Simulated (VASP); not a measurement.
# HfO2 (Fm-3m) in VASP: further runs

The runs below take HfO2 through single point, with PBE.

Program: VASP 6.6.1. These are calculated values, not measurements. Logs are shortened: lines on timing, memory, paths and dates and some standing lists are left out, and cuts for length are marked.

### Step 1. The structure

Symmetry: Fm-3m, No. 225, cubic system. Conventional cell: a = 5.115 Å, b = 5.115 Å, c = 5.115 Å, α = 90.00°, β = 90.00°, γ = 90.00°. Hf (site symmetry m-3m) is surrounded by 8 O at 2.21 Å. O (site symmetry -43m) is surrounded by 4 Hf at 2.21 Å.

Measurements of this composition are mostly on another form, of space group No. 14.

### Step 2. Single point, PBE

The input, INCAR:

```
ADDGRID  = False        
ALGO     = Normal         # electronic algorithm
EDIFF    = 0.01           # SCF threshold, eV
ENCUT    = 400            # plane-wave cutoff, eV
GGA      = PE             # functional
ISIF     = 2              # what is computed and relaxed
ISMEAR   = 0              # smearing method
LASPH    = True           # aspherical terms in the spheres
LCHARG   = False          # write CHGCAR
LREAL    = False          # projectors in reciprocal space
LWAVE    = False          # write WAVECAR
NELM     = 100            # most SCF steps
PREC     = Accurate       # precision mode
SIGMA    = 0.05           # smearing width, eV
```

The input, KPOINTS:

```
k-points
0
Gamma
  5 5 5
```

The input, POSCAR:

```
HfO2
1.0
    0.0000000000      2.5575000000      2.5575000000
    2.5575000000      0.0000000000      2.5575000000
    2.5575000000      2.5575000000      0.0000000000
Hf O
1 2
Direct
    0.0000000000      0.0000000000      0.0000000000
    0.7500000000      0.7500000000      0.7500000000
    0.2500000000      0.2500000000      0.2500000000
```

Potentials or basis: VASP PAW PBE potentials, release 64 (Hf_pv, O).

Command:

```bash
$ cat potpaw_PBE.64/Hf_pv/POTCAR potpaw_PBE.64/O/POTCAR > POTCAR
$ mpirun -np 1 vasp_std > vasp.out
```

OUTCAR:

```text
EDIFF = 0.01
   ENCUT = 400
   GGA = PE
   ISIF = 2
   ISMEAR = 0
   LASPH = True
   LREAL = False
   NELM = 100
   PREC = Accurate

 Found     10 irreducible k-points:

 Following reciprocal coordinates:
            Coordinates               Weight
  0.000000  0.000000  0.000000      1.000000
  0.200000  0.000000  0.000000      8.000000
  0.400000  0.000000  0.000000      8.000000
  0.200000  0.200000  0.000000      6.000000
  0.400000  0.200000  0.000000     24.000000
 -0.400000  0.200000  0.000000     24.000000
   k-points           NKPTS =     10   k-points in BZ     NKDIM =     10   number of bands    NBANDS=     15
   number of dos      NEDOS =    301   number of ions     NIONS =      3
   total plane-waves  NPLWV =  13824
   dimension x,y,z NGX =    24 NGY =   24 NGZ =   24
   dimension x,y,z NGXF=    48 NGYF=   48 NGZF=   48
   ions per type =               1   2
   NGX,Y,Z   is equivalent  to a cutoff of  11.03, 11.03, 11.03 a.u.
   NGXF,Y,Z  is equivalent  to a cutoff of  22.06, 22.06, 22.06 a.u.
 SYSTEM =  unknown system
   PREC   = accura    normal or accurate (medium, high low for compatibility)
   ISTART =      0    job   : 0-new  1-cont  2-samecut
   ICHARG =      2    charge: 1-file 2-atom 10-const
   ISPIN  =      1    spin polarized calculation?
   LNONCOLLINEAR =      F non collinear calculations
   LSORBIT =      F    spin-orbit coupling
   LASPH  =      T    aspherical Exc in radial PAW
   ENCUT  =  400.0 eV  29.40 Ry    5.42 a.u.   5.90  5.90  5.90*2*pi/ulx,y,z
   NELM   =    100;   NELMIN=  2; NELMDL= -5     # of ELM steps
   EDIFF  = 0.1E-01   stopping-criterion for ELM
   LREAL  =      F    real-space projection
   EDIFFG = 0.1E+00   stopping-criterion for IOM
   NSW    =      0    number of steps for IOM
   IBRION =     -1    ionic relax: 0-MD 1-quasi-New 2-CG
   NFREE  =      0    steps in history (QN), initial steepest desc. (CG)
   ISIF   =      2    stress and relaxation
   ISYM   =      2    0-nonsym 1-usesym 2-fastsym
   POTIM  = 0.5000    time-step for ionic-motion
   TEBEG  =    0.0;   TEEND  =   0.0 temperature during run
   PSTRESS=    0.0 pullay stress
   NELECT =      22.0000    total number of electrons
   NUPDOWN=      -1.0000    fix difference up-down
   EMIN   =  10.00;   EMAX   =-10.00  energy-range for DOS
   EFERMI =   0.00;   METHOD = LEGACY
   ISMEAR =     0;   SIGMA  =   0.05  broadening in eV -4-tet -1-fermi 0-gaus
   EFERMI_NEDOS =   21; number of points for ismear=-14 and -15
   IALGO  =     38    algorithm
   IMIX   =      4    mixing-type and parameters
     AMIX     =   0.40;   BMIX     =  1.00
     AMIX_MAG =   1.60;   BMIX_MAG =  1.00
  volume/ion in A,a.u.               =      11.15        75.26
  Fermi-wavevector in a.u.,A,eV,Ry     =   1.423607  2.690227 27.574337  2.026657
  Thomas-Fermi vector in A             =   2.544186
   LORBIT       =      0    0 simple, 1 ext, 2 COOP (PROOUT), +10 PAW based schemes
   GGA     = PE    functional components
   LHFCALC =     F    Hartree Fock is set to
   AEXX    =    0.0000 exact exchange contribution
   IVDW    =     0    specifies the selected vdW correction
   LEPSILON=     F    determine dielectric tensor
   LRPA    =     F    only Hartree local field effects (RPA)
 non-spin polarized calculation
 Gauss-broadening in eV      SIGMA  =   0.05
  energy-cutoff  :      400.00
  volume of cell :       33.46
 maximum number of plane-waves:       620
   NGX = 11   NGY = 11   NGZ = 11

 number of electron      21.9999985 magnetization

 Free energy of the ion-electron system (eV)
  ---------------------------------------------------
  ext. energy  EPLUGINS =         0.00000000
  ---------------------------------------------------
  free energy    TOTEN  =       -30.27375396 eV

  energy without entropy =      -30.27375396  energy(sigma->0) =      -30.27375396

 E-fermi :   4.0763     XC(G=0): -11.7005

 val. band max:        3.8436895997   @ k =  -0.4000   0.4000   0.0000
 cond. band min:       7.8751159408   @ k =   0.0000   0.0000   0.0000
 fundamental gap:      4.0314263411
 Fermi energy:         4.0762639589

 k-point     1 :       0.0000    0.0000    0.0000
  band No.  band energies     occupation
      1     -25.7445      2.00000
      2     -25.7445      2.00000
      3     -25.7445      2.00000
      4     -14.5285      2.00000
      5     -11.6351      2.00000
      6      -1.1436      2.00000
      7      -1.1436      2.00000
      8      -1.1436      2.00000
      9       3.4405      2.00000
     10       3.4405      2.00000
     11       3.4405      2.00000
     12       7.8751      0.00000
     13       7.8751      0.00000
     14       9.6627      0.00000
     15      14.1505      0.00000

 k-point     2 :       0.2000    0.0000    0.0000
  band No.  band energies     occupation
      1     -25.8822      2.00000
      2     -25.7599      2.00000
      3     -25.7599      2.00000
      4     -14.0696      2.00000
      5     -11.9852      2.00000
      6      -0.7946      2.00000
      7      -0.7946      2.00000
      8      -0.2216      2.00000
      9       2.4557      2.00000
     10       2.8654      2.00000
     11       2.8654      2.00000
     12       8.4189      0.00000
     13       8.4189      0.00000
     14      10.8372      0.00000
     15      12.9914      0.00000
[... 41 lines left out ...]
      3     -25.8094      2.00000
      4     -13.2236      2.00000
      5     -12.4820      2.00000
      6      -0.5842      2.00000
      7      -0.1739      2.00000
      8       0.0486      2.00000
      9       1.9201      2.00000
     10       2.8102      2.00000
     11       2.8614      2.00000
     12       8.5803      0.00000
     13       8.7649      0.00000
     14      11.1413      0.00000
     15      12.3396      0.00000

 k-point     6 :      -0.4000    0.2000    0.0000
  band No.  band energies     occupation
      1     -26.0752      2.00000
      2     -25.8914      2.00000
      3     -25.8036      2.00000
      4     -13.0619      2.00000
      5     -12.4883      2.00000
      6      -0.7536      2.00000
      7       0.1679      2.00000
      8       0.3753      2.00000
      9       1.7536      2.00000
     10       2.4268      2.00000
     11       2.9482      2.00000
     12       8.4387      0.00000
     13       9.0306      0.00000
     14      10.8339      0.00000
     15      11.9679      0.00000

 [... further k-points ...]

------------------------ aborting loop because EDIFF is reached ----------------------------------------

  FORCE on cell =-STRESS in cart. coord.  units (eV):
  Direction    XX          YY          ZZ          XY          YZ          ZX
  --------------------------------------------------------------------------------------
  -------------------------------------------------------------------------------------
  Total       -2.4328037     -2.4328037     -2.4328037      0.0000000      0.0000000      0.0000000
  in kB     -116.5039702   -116.5039702   -116.5039702      0.0000000      0.0000000      0.0000000
  external PRESSURE =    -116.5039702 kB  Pullay stress =       0.0000000 kB

 VOLUME and BASIS-vectors are now :
 -----------------------------------------------------------------------------
  energy-cutoff  :      400.00
  volume of cell :       33.46
      direct lattice vectors                 reciprocal lattice vectors
     0.000000000  2.557500000  2.557500000    -0.195503421  0.195503421  0.195503421
     2.557500000  0.000000000  2.557500000     0.195503421 -0.195503421  0.195503421
     2.557500000  2.557500000  0.000000000     0.195503421  0.195503421 -0.195503421

 POSITION                                       TOTAL-FORCE (eV/Angst)
 -----------------------------------------------------------------------------------
      0.00000      0.00000      0.00000        -0.000000     -0.000000     -0.000000
      3.83625      3.83625      3.83625        -0.000000     -0.000000     -0.000000
      1.27875      1.27875      1.27875         0.000000      0.000000      0.000000
 -----------------------------------------------------------------------------------
    total drift:                               -0.000000      0.000000      0.000000

  FREE ENERGIE OF THE ION-ELECTRON SYSTEM (eV)
  ---------------------------------------------------
  free  energy   TOTEN  =       -30.2737539630 eV

  energy  without entropy=      -30.2737539630  energy(sigma->0) =      -30.27375396
```

OSZICAR:

```text
N       E                     dE             d eps       ncg     rms          rms(c)
DAV:   1     0.896124217188E+02    0.89612E+02   -0.11284E+04   300   0.118E+03
DAV:   2    -0.325340749459E+02   -0.12215E+03   -0.12003E+03   370   0.297E+02
DAV:   3    -0.360039522942E+02   -0.34699E+01   -0.34668E+01   398   0.503E+01
DAV:   4    -0.360216038088E+02   -0.17652E-01   -0.17650E-01   384   0.392E+00
DAV:   5    -0.360217522649E+02   -0.14846E-03   -0.14842E-03   311   0.330E-01    0.452E+01
DAV:   6    -0.304237087880E+02    0.55980E+01   -0.29693E+01   335   0.374E+01    0.414E+01
DAV:   7    -0.303161973468E+02    0.10751E+00   -0.74991E-01   370   0.781E+00    0.282E+01
DAV:   8    -0.302859108781E+02    0.30286E-01   -0.26137E-01   363   0.515E+00    0.577E+00
DAV:   9    -0.302737375425E+02    0.12173E-01   -0.47223E-02   356   0.191E+00    0.161E+00
DAV:  10    -0.302737539630E+02   -0.16421E-04   -0.46279E-03   171   0.551E-01
   1 F= -.30273754E+02 E0= -.30273754E+02  d E =-.108674E-11
```

stdout:

```text
POSCAR found type information on POSCAR HfO
 POSCAR found :  2 types and       3 ions
 scaLAPACK will be used
 LDA part: xc-table for (Slater+PW92), standard interpolation
 POSCAR, INCAR and KPOINTS ok, starting setup
 FFT: planning ... GRIDC
 FFT: planning ... GRID_SOFT
 FFT: planning ... GRID
 WAVECAR not read
 entering main loop
```

Run time: 8.9 s. Hardware: 1 thread of AMD EPYC 7R43 (Zen 3), shared host; peak memory 0.1 GiB.

The run converged, but some of its settings lie outside the range that counts as converged, so its numbers aren't taken as properties of the crystal.

Results:

```
Free energy            : -30.2738 eV
Band gap on the k mesh : 4.03 eV, indirect (least direct gap 4.35 eV)
```

Caveat: the k mesh is coarse (spacing up to 0.43 Å⁻¹), so the values aren't converged; the cutoff is under 1.25 times the usual one of these potentials, so pressure, stress and relaxed cells hold a basis-set (Pulay) error; spin-orbit coupling is left out, which moves the levels of the heavy elements; an odd mesh through Γ misses points on the zone boundary, where band edges often lie.

### Step 3. Single point, PBE

INCAR is that of step 2.

KPOINTS is that of step 2.

The input, POSCAR:

```
HfO2
1.0
    0.0000000000      2.5575000000      2.5575000000
    2.5575000000      0.0000000000      2.5575000000
    2.5575000000      2.5575000000      0.0000000000
Hf O
1 2
Direct
    0.0043290000      0.0365390000     -0.0536760000
    0.7378460000      0.7681010000      0.7539370000
    0.2618940000      0.2143190000      0.2323620000
```

Potentials or basis: VASP PAW PBE potentials, release 64 (Hf_pv, O).

Command:

```bash
$ cat potpaw_PBE.64/Hf_pv/POTCAR potpaw_PBE.64/O/POTCAR > POTCAR
$ mpirun -np 1 vasp_std > vasp.out
```

Wall time 23 s (1 thread of AMD EPYC 7R43 (Zen 3), shared host); peak memory 0.11 GiB.

These settings aren't checked as converged: the numbers below hold their error.

Results:

| Property | Result |
| --- | --- |
| Free energy | -30.0661 eV |
| Largest force | 1.705 eV/Å |
| Band gap on the k mesh | 3.89 eV, indirect (least direct gap 3.95 eV) |

Caveat: the k mesh is coarse (spacing up to 0.43 Å⁻¹), so the values aren't converged; the cutoff is under 1.25 times the usual one of these potentials, so pressure, stress and relaxed cells hold a basis-set (Pulay) error; spin-orbit coupling is left out, which moves the levels of the heavy elements; an odd mesh through Γ misses points on the zone boundary, where band edges often lie.

### Step 4. The reference run

An earlier run on the cell as given: functional PBE; potentials or basis VASP PAW PBE potentials, release 64 (Hf_pv, O); cutoff 520 eV; k mesh 9 × 9 × 9; occupations fermi-dirac, width 0.05 eV; no spin polarisation.

- Pressure: -6.0 GPa
- Band gap on the k mesh: 3.84 eV, indirect (least direct gap 3.95 eV)
